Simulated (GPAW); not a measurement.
# CdSe (Cadmoselite) (P6_3mc) in GPAW: relaxation of cell and atoms with RPBE+D4

Aim: the relaxation of cell and atoms of CdSe (Cadmoselite) with RPBE+D4.

Everything below comes from runs of GPAW 26.7.0. Logs are shortened: lines on timing, memory, paths and dates and some standing lists are left out, and cuts for length are marked. The log counts tension as positive stress, the text compression.

### 1 Starting point

The structure is hexagonal, space group P6_3mc (No. 186). Conventional cell: a = 4.300 Å, b = 4.300 Å, c = 7.020 Å, α = 90.00°, β = 90.00°, γ = 120.00°. Cd (site symmetry 3m) is surrounded by 4 Se at 2.61 to 2.70 Å. Se (site symmetry 3m) is surrounded by 4 Cd at 2.61 to 2.70 Å.

### 2 Relaxation of cell and atoms, RPBE+D4

File run.py:

```python
from ase.calculators.mixing import SumCalculator
from ase.filters import FrechetCellFilter
from ase.io import read, write
from ase.optimize import BFGS
from dftd4.ase import DFTD4
from gpaw import GPAW, PW

atoms = read('CdSe.xyz')

calc = GPAW(mode=PW(600),
            xc='RPBE',
            kpts={'size': (5, 5, 3), 'gamma': True},
            occupations={'name': 'fermi-dirac', 'width': 0.05},
            nbands=31,
            convergence={'density': 1e-05, 'energy': 1e-05},
            maxiter=150,
            txt='gpaw.txt')
atoms.calc = SumCalculator([calc, DFTD4(method='rpbe')])
opt = BFGS(FrechetCellFilter(atoms), trajectory='relax.traj', logfile='-')
done = opt.run(fmax=0.02, steps=60)
calc.write('gs.gpw')
write('result.traj', atoms)
print('Converged:', done)
print('Cell:', atoms.cell.cellpar().round(4))
print('Volume:', round(atoms.get_volume(), 4))
print(atoms.get_scaled_positions().round(5))
```

File CdSe.xyz:

```xyz
4
Lattice="4.3000000000 0.0000000000 0.0000000000 -2.1500000000 3.7239092363 0.0000000000 0.0000000000 0.0000000000 7.0200000000" Properties=species:S:1:pos:R:3 pbc="T T T"
Cd     2.1500000002      1.2413030786      3.5100000000
Cd    -0.0000000002      2.4826061577      0.0000000000
Se     2.1500000002      1.2413030786      6.2127000000
Se    -0.0000000002      2.4826061577      2.7027000000
```

Potentials or basis: the program's PAW data sets (release 1.2.1) made for this functional, pw.

The run is started by

```console
$ OMP_NUM_THREADS=1 python run.py
```

gpaw.txt:

```text
__  _  _
 | _ |_)|_||  |
 |__||  | ||/\| - 26.7.0

Input parameters:
  mode=PW(ecut=600.0),
  convergence={'density': 1e-05, 'energy': 1e-05},
  kpts=MonkhorstPack(size=(5, 5, 3), gamma=True),
  maxiter=150,
  nbands=31,
  occupations=Occupations(name='fermi-dirac', width=0.05),
  xc=XC(name='RPBE')

Diagonalizing LCAO Hamiltonian
Converting LCAO to pw mode

            Se

        Se  Cd

        Cd

Atoms  # Å, Bohr magnetons
|   | symbol |         x |        y |        z |    initial magnetic moments |
|---|--------|-----------|----------|----------|-----------------------------|
| 0 |     Cd |  2.150000 | 1.241303 | 3.510000 | ( 0.0000,  0.0000,  0.0000) |
| 1 |     Cd | -0.000000 | 2.482606 | 0.000000 | ( 0.0000,  0.0000,  0.0000) |
| 2 |     Se |  2.150000 | 1.241303 | 6.212700 | ( 0.0000,  0.0000,  0.0000) |
| 3 |     Se | -0.000000 | 2.482606 | 2.702700 | ( 0.0000,  0.0000,  0.0000) |

Unit cell  # Å
| periodic |         x |        y |        z |  lengths |     angles |
|----------|-----------|----------|----------|----------|------------|
|      yes |  4.300000 | 0.000000 | 0.000000 | 4.300000 |  90.000000 |
|      yes | -2.150000 | 3.723909 | 0.000000 | 4.300000 |  90.000000 |
|      yes |  0.000000 | 0.000000 | 7.020000 | 7.020000 | 120.000000 |

Number of symmetries: 6
Symmetry operations  # r_c * U_cc + t_c -> r_c
|   | kind |            matrix            |
|---|------|------------------------------|
| 0 |  σ   |  1, 1, 0,  0,-1, 0,  0, 0, 1 |
| 1 |  E   |  1, 0, 0,  0, 1, 0,  0, 0, 1 |
| 2 |  C3  |  0, 1, 0, -1,-1, 0,  0, 0, 1 |
| 3 |  σ   |  0,-1, 0, -1, 0, 0,  0, 0, 1 |
| 4 |  σ   | -1, 0, 0,  1, 1, 0,  0, 0, 1 |
| 5 |  C3  | -1,-1, 0,  1, 0, 0,  0, 0, 1 |

BZ-sampling:
  Number of BZ points: 75
  Number of IBZ points: 12

  Monkhorst-Pack size: [5, 5, 3]
  Monkhorst-Pack shift: [0, 0, 0]

K-points  # in reciprocal-cell coordinates
|     |                                coordinates |     weight |
|-----|--------------------------------------------|------------|
|   0 | (  0.00000000,   0.00000000,   0.00000000) | 0.01333333 |
|   1 | (  0.00000000,   0.00000000,   0.33333333) | 0.02666667 |
|   2 | (  0.20000000,   0.00000000,  -0.33333333) | 0.08000000 |
|   3 | (  0.20000000,   0.00000000,   0.00000000) | 0.08000000 |
|   4 | (  0.20000000,   0.00000000,   0.33333333) | 0.08000000 |
|   5 | (  0.40000000,  -0.20000000,   0.00000000) | 0.08000000 |
|   6 | (  0.40000000,  -0.20000000,   0.33333333) | 0.16000000 |
|   7 | (  0.40000000,   0.00000000,  -0.33333333) | 0.08000000 |
|   8 | (  0.40000000,   0.00000000,   0.00000000) | 0.08000000 |
|   9 | (  0.40000000,   0.00000000,   0.33333333) | 0.08000000 |
| ... |                                            |            |
|  11 | (  0.40000000,   0.40000000,   0.33333333) | 0.16000000 |

Plane wave coefficients: 3791
Cutoff: 600.0 eV

Spin-components: 1 (collinear spins)
Bands:           31
Projectors:      22
Spin-degeneracy: 2
Datatype:        complex128
[... 138 lines left out ...]
|         11 |        -3.438 |     2.000 |
|         12 |        -0.441 |     2.000 |
|         13 |         3.037 |     2.000 |
|         14 |         3.037 |     2.000 |
|         15 |         3.742 |     2.000 |
[... 8 lines left out ...]
|         24 |        10.790 |     0.000 |
|         25 |        11.666 |     0.000 |
|        ... |               |           |
|         30 |        14.878 |     0.000 |

Gap: 0.869 eV
Transition (v -> c):
  (s=0, k=0, n=17, [0.00, 0.00, 0.00]) -> (s=0, k=0, n=18, [0.00, 0.00, 0.00])
No difference between direct/indirect transitions

Stress tensor  # eV/Ang^3
|         x |         y |         z |
|-----------|-----------|-----------|
| -0.034552 | -0.000000 |  0.000000 |
| -0.000000 | -0.034552 | -0.000000 |
|  0.000000 | -0.000000 | -0.020912 |

Forces  # eV/Ang
|        x |        y |        z |
|----------|----------|----------|
|  0.00000 |  0.00000 |  0.29226 |  # Cd   0
| -0.00000 | -0.00000 |  0.29225 |  # Cd   1
|  0.00000 |  0.00000 | -0.29233 |  # Se   2
|  0.00000 | -0.00000 | -0.29220 |  # Se   3

Interpolating wave functions to new cell

            Se

        Se  Cd

        Cd

Atoms  # Å, Bohr magnetons
|   | symbol |         x |        y |        z |    initial magnetic moments |
|---|--------|-----------|----------|----------|-----------------------------|
| 0 |     Cd |  2.152101 | 1.242516 | 3.512417 | ( 0.0000,  0.0000,  0.0000) |
| 1 |     Cd | -0.000000 | 2.485032 | 0.004114 | ( 0.0000,  0.0000,  0.0000) |
| 2 |     Se |  2.152101 | 1.242516 | 6.205581 | ( 0.0000,  0.0000,  0.0000) |
| 3 |     Se | -0.000000 | 2.485032 | 2.697280 | ( 0.0000,  0.0000,  0.0000) |

Unit cell  # Å
| periodic |         x |         y |        z |  lengths |     angles |
|----------|-----------|-----------|----------|----------|------------|
|      yes |  4.304202 | -0.000000 | 0.000000 | 4.304202 |  90.000000 |
|      yes | -2.152101 |  3.727548 | 0.000000 | 4.304202 |  90.000000 |
|      yes |  0.000000 |  0.000000 | 7.016606 | 7.016606 | 120.000000 |

Number of symmetries: 6
Symmetry operations  # r_c * U_cc + t_c -> r_c
|   | kind |            matrix            |
|---|------|------------------------------|
| 0 |  σ   |  1, 1, 0,  0,-1, 0,  0, 0, 1 |
| 1 |  E   |  1, 0, 0,  0, 1, 0,  0, 0, 1 |
| 2 |  C3  |  0, 1, 0, -1,-1, 0,  0, 0, 1 |
| 3 |  σ   |  0,-1, 0, -1, 0, 0,  0, 0, 1 |
| 4 |  σ   | -1, 0, 0,  1, 1, 0,  0, 0, 1 |
| 5 |  C3  | -1,-1, 0,  1, 0, 0,  0, 0, 1 |

BZ-sampling:
  Number of BZ points: 75
  Number of IBZ points: 12

  Monkhorst-Pack size: [5, 5, 3]
  Monkhorst-Pack shift: [0, 0, 0]

K-points  # in reciprocal-cell coordinates
|     |                                coordinates |     weight |
|-----|--------------------------------------------|------------|
|   0 | (  0.00000000,   0.00000000,   0.00000000) | 0.01333333 |
|   1 | (  0.00000000,   0.00000000,   0.33333333) | 0.02666667 |
|   2 | (  0.20000000,   0.00000000,  -0.33333333) | 0.08000000 |
|   3 | (  0.20000000,   0.00000000,   0.00000000) | 0.08000000 |
|   4 | (  0.20000000,   0.00000000,   0.33333333) | 0.08000000 |
|   5 | (  0.40000000,  -0.20000000,   0.00000000) | 0.08000000 |
|   6 | (  0.40000000,  -0.20000000,   0.33333333) | 0.16000000 |
|   7 | (  0.40000000,   0.00000000,  -0.33333333) | 0.08000000 |
|   8 | (  0.40000000,   0.00000000,   0.00000000) | 0.08000000 |
|   9 | (  0.40000000,   0.00000000,   0.33333333) | 0.08000000 |
| ... |                                            |            |
|  11 | (  0.40000000,   0.40000000,   0.33333333) | 0.16000000 |

Plane wave coefficients: 3791
Cutoff: 600.0 eV

Spin-components: 1 (collinear spins)
Bands:           31
Projectors:      22
Spin-degeneracy: 2
Datatype:        complex128
[... 1096 lines left out ...]
|------------|---------------|-----------|
|          0 |        -8.849 |     2.000 |
|        ... |               |           |
|         10 |        -3.829 |     2.000 |
|         11 |        -3.552 |     2.000 |
|         12 |        -0.607 |     2.000 |
|         13 |         2.873 |     2.000 |
|         14 |         2.873 |     2.000 |
|         15 |         3.611 |     2.000 |
[... 8 lines left out ...]
|         24 |        10.673 |     0.000 |
|         25 |        11.544 |     0.000 |
|        ... |               |           |
|         30 |        14.700 |     0.000 |

Gap: 0.823 eV
Transition (v -> c):
  (s=0, k=0, n=17, [0.00, 0.00, 0.00]) -> (s=0, k=0, n=18, [0.00, 0.00, 0.00])
No difference between direct/indirect transitions

Stress tensor  # eV/Ang^3
|         x |         y |         z |
|-----------|-----------|-----------|
| -0.024464 | -0.000000 |  0.000000 |
| -0.000000 | -0.024464 | -0.000000 |
|  0.000000 | -0.000000 | -0.025401 |

Forces  # eV/Ang
|        x |        y |        z |
|----------|----------|----------|
| -0.00000 |  0.00000 |  0.02060 |  # Cd   0
| -0.00000 |  0.00000 |  0.02034 |  # Cd   1
| -0.00000 |  0.00000 | -0.02056 |  # Se   2
| -0.00000 | -0.00000 | -0.02039 |  # Se   3

# Writing to gs.gpw (mode='')
```

Run time: 42 s. Hardware: 1 thread of AMD EPYC 9R45 (Zen 5), shared host; peak memory 0.25 GiB.

What came out:

| Property | Result |
| --- | --- |
| Free energy | -12.3647 eV |
| Relaxed volume | 28.46 Å³/atom |
| Relaxed cell | a = 4.329 Å, b = 4.329 Å, c = 7.014 Å, α = 90.00°, β = 90.00°, γ = 120.00° |
| Space group after relaxing (to 0.05 Å) | P6_3mc (No. 186) |
| Energy gained by relaxing | 5.8 meV/atom |
| Ionic steps | 6 |
| Pressure after relaxing | 0.1 GPa |
| Largest force after relaxing | 0.015 eV/Å |
| Band gap on the k mesh | 0.82 eV, direct |
| Dispersion energy per atom | -0.588 eV |

Forces in eV/Å, atoms in the order of the input:
```
Cd   0.000  0.000  0.015
Cd   0.000  0.000  0.015
Se   0.000  0.000 -0.015
Se   0.000  0.000 -0.015
```

Step by step:
| step | energy change (eV) | largest force (eV/Å) | pressure (GPa) | volume (Å³) |
| --- | --- | --- | --- | --- |
| 1 | 0.0000 | 0.2882 | 0.78 | 112.41 |
| 2 | -0.0066 | 0.2458 | 0.68 | 112.58 |
| 3 | -0.0229 | 0.0187 | 0.19 | 113.52 |
| 4 | -0.0230 | 0.0023 | 0.19 | 113.52 |
| 5 | -0.0232 | 0.0064 | 0.16 | 113.58 |
| 6 | -0.0234 | 0.0151 | 0.05 | 113.82 |

Final structure:
```
Cd Se
1.0
     4.32896    0.00000    0.00000
    -2.16448    3.74899    0.00000
     0.00000    0.00000    7.01355
Cd Se
2 2
Direct
  0.66667 0.33333 0.50358
  0.33333 0.66667 0.00358
  0.66667 0.33333 0.88142
  0.33333 0.66667 0.38141
```

Levels at points of the mesh, in eV from the valence-band top:
```
           k point  band 16  band 17  band 18  band 19  band 20  band 21
(0.00, 0.00, 0.00)    -0.02     0.00     0.00     0.82     2.27     5.90
```

Caveat: the real-space grid changes only in steps as the cell moves.
